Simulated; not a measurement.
One structure, 3 elements: Hf2N, Hf2Sb, Hf2Bi

Plane-wave DFT with scalar-relativistic PAW potentials, cutoff 420 eV, Γ-centred meshes chosen by cell and gap, Gaussian smearing with energies taken to zero width. Every cell was relaxed (cell and atoms) in a run of its own, within the symmetry of its start. Functional: PBEsol.

All members share space group P4_2/mnm and the same sites; only the element on one set of sites changes (N, Sb, Bi). Members needn't be the stable form of their composition. Energies over the elements, where given, are against the elements' standard states in the same functional (H₂, N₂, O₂ and halogens uncorrected, Hg as a solid). The first member:

Space group P4_2/mnm (No. 136). a = 5.296 Å, b = 5.296 Å, c = 3.227 Å, α = 90.00°, β = 90.00°, γ = 90.00°
| atom | site | symmetry | x | y | z |
| --- | --- | --- | --- | --- | --- |
| Hf | 4f | m.2m | 0.2955 | 0.2955 | 0.0000 |
| N | 2a | m.mm | 0.0000 | 0.0000 | 0.0000 |

```tsv
compound	V (Å³/atom)	a (Å)	c (Å)	energy over elements (eV/atom)
Hf2N	15.08	5.296	3.227	-1.342
Hf2Bi	28.96	6.524	4.082	0.976
```

Task: Predict the member with Sb.

Result: V (Å³/atom) 27.08, a (Å) 6.393, c (Å) 3.976, energy over elements (eV/atom) 0.535. Interpolating linearly in period between N and Bi would give 25.49 Å³/atom (5.9 % too small), with 0.397 eV/atom over the elements. Over the whole series the volume grows at each step down the group; all are metallic on the mesh; binding against the elements weakens. Less electronegative, larger anions gain less from charge transfer and lattice energy, in line with the weaker binding.

Spin-orbit coupling is left out, which matters for the bands of heavy elements. For Tl, Pb and Bi spin-orbit coupling shifts energies too.

Cost: 7 timed runs behind this (inputs of 2 to 6 atoms) needed 1.2 s to 7.1 min of wall time each (median 17 s), on 1 to 4 threads of Arm Neoverse V1 or Intel Xeon 6975P-C (Granite Rapids), where recorded. Launch command of the longest: `dft run input.yaml --threads 1 --pin off --max-ram 2560MiB --backend cpu --events-out ev --progress --plain --runs-dir out`. Some hosts were shared, and the program was a development build.
